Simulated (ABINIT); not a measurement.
Input of an ABINIT 10.8.3 (patched build) run:

The input run.abi:

```
# Pseudopotentials
pp_dirpath "./"
pseudos "S.upf, O.upf, C.upf"

# Structure
acell 3*1.0
rprim
     6.2247371159     3.5938536494     3.8238978106
    -6.2247371159     3.5938536494     3.8238978106
     0.0000000000    -7.1877072991     3.8238978106
ntypat 3
znucl 16 8 6
natom 3
typat 1 2 3
xcart
     0.0000000000    -0.0000000001     6.2062320334
     0.0000000000    -0.0000000002    11.3741037358
     0.0000000000    -0.0000000002     9.1510042657

# Plane-wave basis
ecut 1142.878222 eV

# k points
kptopt 1
ngkpt 7 7 7
nshiftk 1
shiftk 0.0 0.0 0.0

# Exchange and correlation
ixc -116133

# Bands and occupations
nband 12
occopt 3
tsmear 0.00183747

# SCF cycle
nstep 100
tolvrs 1.0e-10

# Output
iomode 3
prtwf 0
prteig 0
prtebands 0
prtden 1
prtvha 1
prtvclmb 1
prtpot 1
prtelf 1
```

Potentials or basis: PseudoDojo NC SR PBEsol v0.4.1 standard.

Launch:

```console
$ mpirun --bind-to none -np 4 abinit run.abi > log 2>&1
```

(1) Predict the band gap on the k mesh.

(2) What does it give for the pressure?

Answers

(1) 4.90 eV, indirect (least direct gap 5.03 eV).

(2) -0.7 GPa.

Caveat: an odd mesh through Γ misses points on the zone boundary, where band edges often lie; forces of over 1 eV/Å show positions far from the minimum, so gaps and moduli don't describe the material at rest.

The PBEsol single point behind this (3 atoms in its input) needed 32 s on 4 MPI ranks of AMD EPYC 7R43 (Zen 3). The host was shared, so the time is rough.
